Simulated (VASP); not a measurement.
# Na2S (Fm-3m) in VASP: notebook

Runs on Na2S. Level: PBEsol. Tasks: single point, relaxation of cell and atoms.

All numbers are computed with VASP 6.6.1; they aren't measurements. Logs are shortened: lines on timing, memory, paths and dates and some standing lists are left out, and cuts for length are marked.

## Step 1: The structure

It takes space group Fm-3m (No. 225, cubic). Conventional cell: a = 6.502 Å, b = 6.502 Å, c = 6.502 Å, α = 90.00°, β = 90.00°, γ = 90.00°. Na (site symmetry -43m) has 4 S at 2.82 Å as nearest neighbours. Around S (site symmetry m-3m) lie 8 Na at 2.82 Å.

## Step 2: Single point, PBEsol

INCAR reads:

```
SYSTEM = Na2S
PREC = Accurate ; ENCUT = 520
EDIFF = 1E-6 ; ISMEAR = 0
SIGMA = 0.02 ; LREAL = .False.
LASPH = .True. ; NELM = 100
ALGO = Normal ; ISIF = 2
LWAVE = .False. ; LCHARG = .False.
GGA = PS ; NBANDS = 17
```

KPOINTS reads:

```
regular mesh
0
Gamma
  8 8 8
  0 0 0
```

POSCAR reads:

```
Na2S
1.0
    0.0000000000      3.2508104265      3.2508104265
    3.2508104265      0.0000000000      3.2508104265
    3.2508104265      3.2508104265      0.0000000000
Na S
2 1
Direct
    0.2500000000      0.2500000000      0.2500000000
    0.7500000000      0.7500000000      0.7500000000
    0.0000000000      0.0000000000      0.0000000000
```

Potentials or basis: VASP PAW PBE potentials, release 64 (Na_pv, S).

Command:

```
> cat potpaw_PBE.64/Na_pv/POTCAR potpaw_PBE.64/S/POTCAR > POTCAR
> mpirun -np 1 vasp_std > vasp.out
```

OUTCAR:

```text
SYSTEM = Na2S
   PREC = Accurate
   ENCUT = 520
   EDIFF = 1E-6
   ISMEAR = 0
   LREAL = .False.
   LASPH = .True.
   NELM = 100
   ISIF = 2
   GGA = PS

 ion  position               nearest neighbor table
   1  0.250  0.250  0.250-
   2  0.750  0.750  0.750-
   3  0.000  0.000  0.000-

  LATTYP: Found a face centered cubic cell.
 ALAT       =     6.5016208530

  Lattice vectors:

 A1 = (   0.0000000000,   3.2508104265,   3.2508104265)
 A2 = (   3.2508104265,   0.0000000000,   3.2508104265)
 A3 = (   3.2508104265,   3.2508104265,   0.0000000000)

Analysis of symmetry for initial positions (statically):
=====================================================================
 Subroutine PRICEL returns:
 Original cell was already a primitive cell.

 Routine SETGRP: Setting up the symmetry group for a
 face centered cubic supercell.

 Subroutine GETGRP returns: Found 48 space group operations
 (whereof 48 operations were pure point group operations)
 out of a pool of 48 trial point group operations.

The static configuration has the point symmetry O_h .

Analysis of symmetry for dynamics (positions and initial velocities):
=====================================================================
 Subroutine PRICEL returns:
 Original cell was already a primitive cell.

 Routine SETGRP: Setting up the symmetry group for a
 face centered cubic supercell.

 Subroutine GETGRP returns: Found 48 space group operations
 (whereof 48 operations were pure point group operations)
 out of a pool of 48 trial point group operations.

The dynamic configuration has the point symmetry O_h .

 Subroutine INISYM returns: Found 48 space group operations
 (whereof 48 operations are pure point group operations),
 and found     1 'primitive' translations

----------------------------------------------------------------------------------------

                                     Primitive cell

  volume of cell :      68.7076

  direct lattice vectors                    reciprocal lattice vectors
     0.000000000  3.250810427  3.250810427    -0.153807800  0.153807800  0.153807800
     3.250810427  0.000000000  3.250810427     0.153807800 -0.153807800  0.153807800
     3.250810427  3.250810427  0.000000000     0.153807800  0.153807800 -0.153807800

  length of vectors
     4.597340194  4.597340194  4.597340194     0.266402924  0.266402924  0.266402924

  position of ions in fractional coordinates (direct lattice)
     0.250000000  0.250000000  0.250000000
     0.750000000  0.750000000  0.750000000
     0.000000000  0.000000000  0.000000000

  ion indices of the primitive-cell ions
   primitive index   ion index
                 1           1
                 2           2
                 3           3

----------------------------------------------------------------------------------------

 KPOINTS: regular mesh

Automatic generation of k-mesh.
 Grid dimensions read from file:
 generate k-points for:    8    8    8

 Generating k-lattice:

  Cartesian coordinates                     Fractional coordinates (reciprocal lattice)
    -0.019225975  0.019225975  0.019225975     0.125000000  0.000000000  0.000000000
     0.019225975 -0.019225975  0.019225975     0.000000000  0.125000000  0.000000000
     0.019225975  0.019225975 -0.019225975     0.000000000  0.000000000  0.125000000

  Length of vectors
     0.033300366  0.033300366  0.033300366

  Shift w.r.t. Gamma in fractional coordinates (k-lattice)
     0.000000000  0.000000000  0.000000000

 Subroutine IBZKPT returns following result:
 ===========================================

 Found     29 irreducible k-points:

 Following reciprocal coordinates:
            Coordinates               Weight
  0.000000  0.000000  0.000000      1.000000
  0.125000  0.000000  0.000000      8.000000
  0.250000  0.000000  0.000000      8.000000
  0.375000  0.000000  0.000000      8.000000
  0.500000  0.000000  0.000000      4.000000
  0.125000  0.125000  0.000000      6.000000
[... 16 lines left out ...]
  0.500000  0.250000  0.125000     48.000000
 -0.375000  0.250000  0.125000     24.000000
 [... further k-points ...]
   k-points           NKPTS =     29   k-points in BZ     NKDIM =     29   number of bands    NBANDS=     17
   number of dos      NEDOS =    301   number of ions     NIONS =      3
   total plane-waves  NPLWV =  46656
   dimension x,y,z NGX =    36 NGY =   36 NGZ =   36
   dimension x,y,z NGXF=    72 NGYF=   72 NGZF=   72
   ions per type =               2   1
   NGX,Y,Z   is equivalent  to a cutoff of  13.02, 13.02, 13.02 a.u.
   NGXF,Y,Z  is equivalent  to a cutoff of  26.04, 26.04, 26.04 a.u.
 SYSTEM =  Na2S
   PREC   = accura    normal or accurate (medium, high low for compatibility)
   ISTART =      0    job   : 0-new  1-cont  2-samecut
   ICHARG =      2    charge: 1-file 2-atom 10-const
   ISPIN  =      1    spin polarized calculation?
   LNONCOLLINEAR =      F non collinear calculations
   LSORBIT =      F    spin-orbit coupling
   LASPH  =      T    aspherical Exc in radial PAW
   ENCUT  =  520.0 eV  38.22 Ry    6.18 a.u.   8.55  8.55  8.55*2*pi/ulx,y,z
   NELM   =    100;   NELMIN=  2; NELMDL= -5     # of ELM steps
   EDIFF  = 0.1E-05   stopping-criterion for ELM
   LREAL  =      F    real-space projection
   EDIFFG = 0.1E-04   stopping-criterion for IOM
   NSW    =      0    number of steps for IOM
   IBRION =     -1    ionic relax: 0-MD 1-quasi-New 2-CG
   NFREE  =      0    steps in history (QN), initial steepest desc. (CG)
   ISIF   =      2    stress and relaxation
   ISYM   =      2    0-nonsym 1-usesym 2-fastsym
   POTIM  = 0.5000    time-step for ionic-motion
   TEBEG  =    0.0;   TEEND  =   0.0 temperature during run
   PSTRESS=    0.0 pullay stress
   NELECT =      20.0000    total number of electrons
   NUPDOWN=      -1.0000    fix difference up-down
   EMIN   =  10.00;   EMAX   =-10.00  energy-range for DOS
   EFERMI =   0.00;   METHOD = LEGACY
   ISMEAR =     0;   SIGMA  =   0.02  broadening in eV -4-tet -1-fermi 0-gaus
   EFERMI_NEDOS =   21; number of points for ismear=-14 and -15
   IALGO  =     38    algorithm
   IMIX   =      4    mixing-type and parameters
     AMIX     =   0.40;   BMIX     =  1.00
     AMIX_MAG =   1.60;   BMIX_MAG =  1.00
  volume/ion in A,a.u.               =      22.90       154.55
[... 29 lines left out ...]

 val. band max:        0.1890781385   @ k =   0.0000   0.0000   0.0000
 cond. band min:       2.6126625383   @ k =   0.0000   0.0000   0.0000
 fundamental gap:      2.4235843998
 Fermi energy:         0.3249513589

 k-point     1 :       0.0000    0.0000    0.0000
  band No.  band energies     occupation
      1     -21.8395      2.00000
      2     -21.8395      2.00000
      3     -21.8395      2.00000
      4     -21.7812      2.00000
      5     -21.7812      2.00000
      6     -21.7812      2.00000
[... 9 lines left out ...]
     16       9.5290      0.00000
     17      11.3804      0.00000

 k-point     2 :       0.1250    0.0000    0.0000
  band No.  band energies     occupation
      1     -21.8381      2.00000
      2     -21.8374      2.00000
      3     -21.8374      2.00000
      4     -21.7847      2.00000
      5     -21.7836      2.00000
      6     -21.7836      2.00000
[... 9 lines left out ...]
     16       9.1393      0.00000
     17      10.9358      0.00000

 k-point     3 :       0.2500    0.0000    0.0000
  band No.  band energies     occupation
      1     -21.8340      2.00000
      2     -21.8315      2.00000
      3     -21.8315      2.00000
      4     -21.7938      2.00000
      5     -21.7902      2.00000
      6     -21.7902      2.00000
[... 9 lines left out ...]
     16       9.3208      0.00000
     17      10.4946      0.00000

 k-point     4 :       0.3750    0.0000    0.0000
  band No.  band energies     occupation
      1     -21.8273      2.00000
      2     -21.8224      2.00000
      3     -21.8224      2.00000
      4     -21.8055      2.00000
      5     -21.8000      2.00000
      6     -21.8000      2.00000
[... 9 lines left out ...]
     16      10.3579      0.00000
     17      10.7733      0.00000

 k-point     5 :       0.5000    0.0000    0.0000
  band No.  band energies     occupation
      1     -21.8204      2.00000
      2     -21.8144      2.00000
      3     -21.8123      2.00000
      4     -21.8123      2.00000
      5     -21.8105      2.00000
      6     -21.8105      2.00000
[... 9 lines left out ...]
     16      11.6352      0.00000
     17      11.6352      0.00000

 k-point     6 :       0.1250    0.1250    0.0000
  band No.  band energies     occupation
      1     -21.8413      2.00000
      2     -21.8413      2.00000
      3     -21.8288      2.00000
      4     -21.7941      2.00000
      5     -21.7801      2.00000
      6     -21.7801      2.00000
[... 9 lines left out ...]
     16       9.7380      0.00000
     17      11.7368      0.00000

 k-point     7 :       0.2500    0.1250    0.0000
  band No.  band energies     occupation
      1     -21.8413      2.00000
      2     -21.8407      2.00000
      3     -21.8178      2.00000
      4     -21.8076      2.00000
      5     -21.7820      2.00000
      6     -21.7814      2.00000
[... 9 lines left out ...]
     16       9.9158      0.00000
     17      11.2631      0.00000

 k-point     8 :       0.3750    0.1250    0.0000
  band No.  band energies     occupation
      1     -21.8379      2.00000
      2     -21.8356      2.00000
      3     -21.8215      2.00000
      4     -21.8058      2.00000
      5     -21.7890      2.00000
      6     -21.7872      2.00000
[... 9 lines left out ...]
     16      10.7769      0.00000
     17      11.2012      0.00000
[... 203 lines left out ...]
      1     -21.8642      2.00000
      2     -21.8492      2.00000
      3     -21.8487      2.00000
      4     -21.7766      2.00000
      5     -21.7761      2.00000
      6     -21.7695      2.00000
[... 9 lines left out ...]
     16      12.0563      0.00000
     17      12.2954      0.00000

 k-point    20 :      -0.3750    0.3750    0.0000
  band No.  band energies     occupation
      1     -21.8641      2.00000
      2     -21.8436      2.00000
      3     -21.8414      2.00000
      4     -21.7845      2.00000
      5     -21.7830      2.00000
      6     -21.7683      2.00000
[... 9 lines left out ...]
     16      10.8822      0.00000
     17      13.1694      0.00000

 k-point    21 :       0.5000    0.5000    0.0000
  band No.  band energies     occupation
      1     -21.8686      2.00000
      2     -21.8518      2.00000
      3     -21.8518      2.00000
      4     -21.7733      2.00000
      5     -21.7733      2.00000
      6     -21.7662      2.00000
[... 9 lines left out ...]
     16      11.9424      0.00000
     17      12.2562      0.00000

 k-point    22 :       0.3750    0.2500    0.1250
  band No.  band energies     occupation
      1     -21.8479      2.00000
      2     -21.8347      2.00000
      3     -21.8233      2.00000
      4     -21.8044      2.00000
      5     -21.7894      2.00000
      6     -21.7761      2.00000
[... 9 lines left out ...]
     16      10.7805      0.00000
     17      11.8525      0.00000

 k-point    23 :       0.5000    0.2500    0.1250
  band No.  band energies     occupation
      1     -21.8502      2.00000
      2     -21.8368      2.00000
      3     -21.8249      2.00000
      4     -21.8005      2.00000
      5     -21.7919      2.00000
      6     -21.7765      2.00000
[... 9 lines left out ...]
     16      11.3115      0.00000
     17      12.1556      0.00000

 k-point    24 :      -0.3750    0.2500    0.1250
  band No.  band energies     occupation
      1     -21.8489      2.00000
      2     -21.8438      2.00000
      3     -21.8131      2.00000
      4     -21.8129      2.00000
      5     -21.7827      2.00000
      6     -21.7816      2.00000
[... 9 lines left out ...]
     16      10.8431      0.00000
     17      12.1726      0.00000

 [... further k-points ...]

------------------------ aborting loop because EDIFF is reached ----------------------------------------

  FORCE on cell =-STRESS in cart. coord.  units (eV):
  Direction    XX          YY          ZZ          XY          YZ          ZX
  --------------------------------------------------------------------------------------
  -------------------------------------------------------------------------------------
  Total        0.0279665      0.0279665      0.0279665      0.0000000      0.0000000      0.0000000
  in kB        0.6521455      0.6521455      0.6521455      0.0000000      0.0000000      0.0000000
  external PRESSURE =       0.6521455 kB  Pullay stress =       0.0000000 kB

 VOLUME and BASIS-vectors are now :
 -----------------------------------------------------------------------------
  energy-cutoff  :      520.00
  volume of cell :       68.71
      direct lattice vectors                 reciprocal lattice vectors
     0.000000000  3.250810427  3.250810427    -0.153807800  0.153807800  0.153807800
     3.250810427  0.000000000  3.250810427     0.153807800 -0.153807800  0.153807800
     3.250810427  3.250810427  0.000000000     0.153807800  0.153807800 -0.153807800

 POSITION                                       TOTAL-FORCE (eV/Angst)
 -----------------------------------------------------------------------------------
      1.62541      1.62541      1.62541         0.000000     -0.000000      0.000000
      4.87622      4.87622      4.87622        -0.000000     -0.000000     -0.000000
      0.00000      0.00000      0.00000        -0.000000      0.000000      0.000000
 -----------------------------------------------------------------------------------
    total drift:                                0.000000      0.000000      0.000000

  FREE ENERGIE OF THE ION-ELECTRON SYSTEM (eV)
  ---------------------------------------------------
  free  energy   TOTEN  =       -10.3750251175 eV

  energy  without entropy=      -10.3750251175  energy(sigma->0) =      -10.37502512
```

Wall time 14 s (1 thread of Intel Xeon 6975P-C (Granite Rapids), shared host); peak memory 0.2 GiB.

What came out:

```yaml
Free_energy: -10.3750 eV
Pressure: 0.1 GPa
Band_gap_on_the_k_mesh: 2.42 eV, direct
```

Levels at points of the mesh, in eV from the valence-band top:
```tsv
k point	band 8	band 9	band 10	band 11	band 12	band 13
(0.00, 0.00, 0.00)	0.00	0.00	0.00	2.42	7.72	7.72
(0.50, 0.00, 0.00)	-1.71	-0.14	-0.14	4.78	6.38	7.10
(0.50, 0.50, 0.00)	-1.52	-0.47	-0.47	3.70	6.00	8.54
```

Caveat: the PAW data sets were made with another functional, which shifts forces and pressure a little. A k mesh can miss the band edges.

## Step 3: Relaxation of cell and atoms, PBEsol

This run uses another cell than the first one, of 23.16 Å³/atom, 1.011 times its volume.

INCAR reads:

```
PREC = Accurate ; ENCUT = 600
EDIFF = 1E-7 ; ISMEAR = 0
SIGMA = 0.02 ; LREAL = False
LASPH = True ; NELM = 100
ALGO = Normal ; ISIF = 3
LWAVE = False ; LCHARG = False
GGA = PS ; IBRION = 2
NSW = 100 ; EDIFFG = -0.005
```

KPOINTS reads:

```
Automatic mesh
0
Gamma
  8 8 8
```

POSCAR reads:

```
Na2S
1.0
    0.0000000000      3.2630000000      3.2630000000
    3.2630000000      0.0000000000      3.2630000000
    3.2630000000      3.2630000000      0.0000000000
Na S
2 1
Direct
    0.2500000000      0.2500000000      0.2500000000
    0.7500000000      0.7500000000      0.7500000000
    0.0000000000      0.0000000000      0.0000000000
```

Potentials or basis: VASP PAW PBE potentials, release 64 (Na_pv, S).

Command:

```
> cat potpaw_PBE.64/Na_pv/POTCAR potpaw_PBE.64/S/POTCAR > POTCAR
> mpirun -np 1 vasp_std > vasp.out
```

Wall time 38 s (1 thread of Intel Xeon 6975P-C (Granite Rapids), shared host); peak memory 0.24 GiB.

Results (log left out):

```yaml
Free_energy: -10.3755 eV
Relaxed_volume: 22.92 Å³/atom
Relaxed_cell: a = 4.599 Å, b = 4.599 Å, c = 4.599 Å, α = 60.00°, β = 60.00°, γ = 60.00°
Space_group_after_relaxing_to_0.05_Å: Fm-3m (No. 225)
Energy_gained_by_relaxing: 0.2 meV/atom
Ionic_steps: 3
Pressure_after_relaxing: 0.0 GPa
Band_gap_on_the_k_mesh: 2.42 eV, direct
```

Step by step:
| step | energy change (eV) | largest force (eV/Å) | pressure (GPa) | volume (Å³) |
| --- | --- | --- | --- | --- |
| 1 | 0.0000 | 0.0000 | -0.26 | 69.48 |
| 2 | -0.0004 | 0.0000 | -0.11 | 69.11 |
| 3 | -0.0005 | 0.0000 | 0.03 | 68.77 |

Final structure:
```
CELL_PARAMETERS angstrom
0.00000 3.25178 3.25178
3.25178 0.00000 3.25178
3.25178 3.25178 0.00000
ATOMIC_POSITIONS crystal
Na 0.25000 0.25000 0.25000
Na 0.75000 0.75000 0.75000
S 0.00000 0.00000 0.00000
```

Levels at points of the mesh, in eV from the valence-band top:
```
           k point  band 7  band 8  band 9  band 10  band 11  band 12  band 13  band 14
(0.00, 0.00, 0.00)  -10.15    0.00    0.00     0.00     2.42     7.72     7.72     7.72
(0.50, 0.00, 0.00)   -9.89   -1.71   -0.14    -0.14     4.78     6.38     7.10     7.10
(0.50, 0.50, 0.00)   -9.81   -1.52   -0.47    -0.47     3.70     6.00     8.54     9.77
```

Caveat: the PAW data sets were made with another functional, which shifts forces and pressure a little. A k mesh can miss the band edges.

## Step 4: Single point, PBEsol

INCAR reads:

```
ALGO = Fast
DIPOL = 0.5 0.5 0.500
EDIFF = 1E-6
EFIELD = -0.1
ENCUT = 520
GGA = PS
IDIPOL = 3
ISIF = 2
ISMEAR = 0
LASPH = T
LCHARG = T
LDIPOL = T
LELF = T
LREAL = F
LVACPOTAV = T
LVHAR = T
LWAVE = F
NBANDS = 40
NELM = 100
PREC = Accurate
SIGMA = 0.05
```

KPOINTS reads:

```
k-points
0
Gamma
  6 6 1
```

POSCAR reads:

```
Na2S
1.0
    4.5973401938      0.0000000000      0.0000000000
   -2.2986700969      3.9814133977      0.0000000000
    0.0000000000      0.0000000000     24.3842813740
Na S
6 3
Direct
    0.0000000000      0.0000000000      0.3075751910
    0.3333333333      0.6666666667      0.3845451146
    0.6666666667      0.3333333333      0.4615150382
    0.0000000000      0.0000000000      0.5384849618
    0.3333333333      0.6666666667      0.6154548854
    0.6666666667      0.3333333333      0.6924248090
    0.6666666667      0.3333333333      0.3460601528
    0.3333333333      0.6666666667      0.5000000000
    0.0000000000      0.0000000000      0.6539398472
```

Command:

```
> cat potpaw_PBE.64/Na_pv/POTCAR potpaw_PBE.64/S/POTCAR > POTCAR
> mpirun -np 1 vasp_std > vasp.out
```

It took 2.7 min on 1 thread of Intel Xeon 6975P-C (Granite Rapids), shared host; peak memory 0.57 GiB.

Results (log left out):

```yaml
Free_energy: -30.4827 eV
Largest_force: 0.273 eV/Å
Band_gap_on_the_k_mesh: 2.16 eV, direct
Ionisation_potential_of_the_upper_face: 4.23 eV
```

Forces in eV/Å, atoms in the order of the input:
```
Na   0.000  0.000  0.189
Na   0.000  0.000  0.067
Na   0.000  0.000  0.033
Na   0.000  0.000  0.020
Na   0.000  0.000 -0.019
Na   0.000  0.000 -0.135
S    0.000  0.000 -0.273
S    0.000  0.000 -0.053
S    0.000  0.000  0.170
```

Levels at points of the mesh, in eV from the valence-band top:
```
           k point  band 28  band 29  band 30  band 31  band 32  band 33
(0.00, 0.00, 0.00)    -0.10     0.00     0.00     2.16     2.64     3.28
(0.50, 0.00, 0.00)    -0.35    -0.22    -0.20     3.82     4.31     4.36
```

Caveat: the PAW data sets were made with another functional, which shifts forces and pressure a little. PBEsol gaps usually lie below the measured ones, often by a third to a half.

## Step 5: Overview

| task | cell | k mesh | cutoff (eV) | smearing | dipole correction | electric field (eV/Å) | gap on the mesh (eV) | pressure (GPa) |
| --- | --- | --- | --- | --- | --- | --- | --- | --- |
| single point | Fm-3m, 22.9 Å³/atom | 8 × 8 × 8 | 520 | gaussian 0.02 eV | no | - | 2.42 | 0.1 |
| relaxation of cell and atoms | relaxed | 8 × 8 × 8 | 600 | gaussian 0.02 eV | no | - | 2.42 | 0.0 |
| single point | P-3m1, 49.59 Å³/atom | 6 × 6 × 1 | 520 | gaussian 0.05 eV | yes | 0.1 | 2.16 | - |

Alike in all rows: level PBEsol; potentials or basis VASP PAW PBE potentials, release 64 (Na_pv, S); no spin polarisation.

Caveats: the PAW data sets were made with another functional, which shifts forces and pressure a little.

Total energies depend on the potentials used, so only differences within one code and one set of settings carry meaning.
